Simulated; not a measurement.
Crystal: NaBi.

```
CELL_PARAMETERS angstrom
3.40520 0.00000 0.00000
0.00000 3.40520 0.00000
0.00000 0.00000 4.86714
ATOMIC_POSITIONS crystal
Bi 0.00000 0.00000 0.00000
Na 0.50000 0.50000 0.50000
```

The cell is a database's computed one.

Base run:

* Program: an electronic-structure code
* Functional: r2SCAN
* Potentials or basis: built-in PAW
* Cutoff: 500 eV (not typed: the program's choice for these potentials)
* k mesh: 8 × 8 × 6
* Occupations: fermi-dirac, width 0.05 eV
* Spin: spin-orbit coupling, no magnetisation

Its results: band gap on the k mesh none (metal or under the smearing width); pressure 0.4 GPa.

Task: The run is repeated on the same cell with these changes: functional from r2SCAN to PBE; cutoff from 500 eV (not typed: the program's choice for these potentials) to 420 eV (not typed: the program's choice for these potentials). What comes out?

Result: Band gap on the k mesh none (metal or under the smearing width); pressure 1.4 GPa.

Caveats: the PAW data sets come from PBE, with cores solved anew for the run's functional, which leaves a small shift of forces and pressure (some runs).

Wall times with 2 atoms in the input: PBE band structure with spin-orbit coupling, 8.4 s; r2SCAN band structure with spin-orbit coupling, 18 s. They ran on 2 threads of Intel Xeon Platinum 8581C (Emerald Rapids). The times give a sense of scale, and aren't a controlled comparison. The hosts were shared, and the program was a development build.
